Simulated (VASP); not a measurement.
The system is CsH.

```
CELL_PARAMETERS angstrom
0.00000 3.21650 3.21650
3.21650 0.00000 3.21650
3.21650 3.21650 0.00000
ATOMIC_POSITIONS crystal
Cs 0.00000 0.00000 0.00000
H 0.50000 0.50000 0.50000
```

| Quantity | Value |
| --- | --- |
| Program | VASP 6.6.1 |
| Task | relaxation of cell and atoms |
| Functional | PBEsol |
| Potentials or basis | VASP PAW PBE potentials, release 64 (Cs_sv, H) |
| Cutoff | 600 eV |
| k mesh | 8 × 8 × 8 |
| Occupations | gaussian, width 0.02 eV |
| Spin | no spin polarisation |

At the start: pressure -0.7 GPa; volume 33.28 Å³/atom.

Question: Where does the relaxation end?

Answer: Over 4 steps the energy falls by 5.9 meV/atom and the volume is 30.76 Å³/atom (-7.6 %); space group Fm-3m (No. 225, to 0.05 Å).

Step by step:
```
step  energy change (eV)  largest force (eV/Å)  pressure (GPa)  volume (Å³)
   1              0.0000                0.0000           -0.70        66.56
   2             -0.0053                0.0000           -0.54        65.17
   3             -0.0117                0.0000            0.06        61.13
   4             -0.0117                0.0000           -0.01        61.52
```

Final structure:
```
CELL_PARAMETERS angstrom
0.00000 3.13328 3.13328
3.13328 0.00000 3.13328
3.13328 3.13328 0.00000
ATOMIC_POSITIONS crystal
Cs 0.00000 0.00000 0.00000
H 0.50000 0.50000 0.50000
```

Caveat: the PAW data sets were made with another functional, which shifts forces and pressure a little.

The PBEsol cell relaxation behind this (2 atoms in its input) took 48 s of wall time on one MPI rank of Intel Xeon Platinum 8559C (Emerald Rapids). Launch command: `mpirun -np 1 vasp_std > vasp.out`. The host was shared with other jobs, which can slow a run.
